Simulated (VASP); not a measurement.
SrNbO3:

```
CELL_PARAMETERS angstrom
4.06969 0.00000 0.00000
0.00000 4.06969 0.00000
0.00000 0.00000 4.06969
ATOMIC_POSITIONS crystal
Sr 0.50000 0.50000 0.50000
Nb 0.00000 0.00000 0.00000
O 0.00000 0.50000 0.00000
O 0.00000 0.00000 0.50000
O 0.50000 0.00000 0.00000
```

The cell comes from a database or a generator and needn't be the stable form of this composition.

```yaml
Program: VASP 6.6.1
Task: relaxation of cell and atoms
Functional: LDA
Potentials_or_basis: VASP PAW LDA potentials, release 64 (Sr_sv, Nb_sv, O)
Cutoff: 600 eV
k_mesh: 10 × 10 × 10
Occupations: methfessel-paxton, width 0.1 eV
Spin: no spin polarisation
```

At the start: pressure -11.0 GPa; volume 13.48 Å³/atom.

**Question.** Where does the relaxation end?

**Answer.** Over 4 steps the energy falls by 29.8 meV/atom and the volume is 12.66 Å³/atom (-6.1 %); space group Pm-3m (No. 221, to 0.05 Å).

The path:
```tsv
step	energy change (eV)	largest force (eV/Å)	pressure (GPa)	volume (Å³)
1	0.0000	0.0000	-11.05	67.40
2	0.0917	0.0000	18.05	58.74
3	-0.1490	0.0000	-0.21	63.38
4	-0.1490	0.0000	0.05	63.30
```

Final structure:
```yaml
crystal:
  lattice:
    - [3.98545, 0.00000, 0.00000]
    - [0.00000, 3.98545, 0.00000]
    - [0.00000, 0.00000, 3.98545]
  atoms:
    - { symbol: Sr, position: [0.50000, 0.50000, 0.50000] }
    - { symbol: Nb, position: [0.00000, 0.00000, 0.00000] }
    - { symbol: O, position: [0.00000, 0.50000, 0.00000] }
    - { symbol: O, position: [0.00000, 0.00000, 0.50000] }
    - { symbol: O, position: [0.50000, 0.00000, 0.00000] }
```

Caveat: an odd number of electrons without spin polarisation forces a metal; a magnetic or distorted state may lie lower.

Time and hardware: the LDA cell relaxation behind this (5 atoms in its input) took 2.9 min of wall time on 2 MPI ranks of Intel Xeon Platinum 8488C (Sapphire Rapids). The command was `mpirun -np 2 vasp_std > vasp.out`. The host was shared with other jobs, which can slow a run.
